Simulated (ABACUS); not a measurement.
MgBr2 under changes of volume

One of the cells (26.232 Å³/atom); the others are scaled copies at fixed shape and fractional positions:

```
CELL_PARAMETERS angstrom
3.81000 0.00000 0.00000
-1.90500 3.29956 0.00000
0.00000 0.00000 6.26000
ATOMIC_POSITIONS crystal
Br 0.66667 0.33333 0.75000
Br 0.33333 0.66667 0.25000
Mg 0.00000 0.00000 0.00000
```

| Property | Result |
| --- | --- |
| Program | ABACUS 3.10.1 |
| Functional | PBEsol |
| Potentials or basis | PseudoDojo NC SR 0.4.1 PBEsol standard |
| Cutoff | 1143 eV |
| Density cutoff | 4572 eV |
| Basis | plane waves |
| k mesh | 8 × 8 × 5 |
| Occupations | fermi-dirac, width 0.05 eV |
| Spin | no spin polarisation |

```tsv
volume (Å³/atom)	energy over the lowest point (meV/atom)	pressure (GPa)	gap on the mesh (eV)	largest force (eV/Å)
24.658	4.93	1.7	4.38	0.089
25.183	0.96	0.7	4.29	0.200
25.707	0.00	-0.1	4.20	0.304
26.232	1.75	-0.9	4.12	0.400
26.757	?	?	?	?
27.281	12.26	-2.3	3.96	0.571
27.806	20.55	-2.8	3.89	0.647
```

**Question.** What does the run at 26.757 Å³/atom give?

**Answer.** Energy over the lowest point 5.92 meV/atom; pressure -1.6 GPa; gap on the mesh 4.04 eV; largest force 0.488 eV/Å.

Worked out: A Birch-Murnaghan fit of order 3 (a polynomial in V^(-2/3)) to the other rows has its minimum at 25.62 Å³/atom with B0 = V·E''(V) = 41 GPa and B' = 4.4 at fixed shape and positions, which overstates the stiffness. It gives 5.92 meV/atom at 26.757 Å³/atom, against the run's 5.92, and -dE/dV = -1.6 GPa, against -1.6. A straight line through the other rows of the gap, of slope -4.08 eV per unit of ln V (its deformation potential), gives 4.04 eV, against the run's 4.04.

Energies are extrapolated to zero smearing.

Caveats: an odd mesh through Γ misses points on the zone boundary, where band edges often lie; the cell's inner coordinates are idealised or old, which leaves forces on the atoms; this functional lacks dispersion, which binds the layers, so the pressure and a relaxed spacing across them are unreliable. Spin-orbit coupling on Br is left out.

Cost: 7 timed runs behind this (PBEsol equation of state; inputs of 3 atoms) needed 23 to 25 s of wall time each (median 24 s), on 4 MPI ranks of Intel Xeon Platinum 8259CL (Skylake/Cascade Lake). Launch command: `OMP_NUM_THREADS=1 mpirun -np 4 abacus > log`. The hosts were shared, so the times are rough.
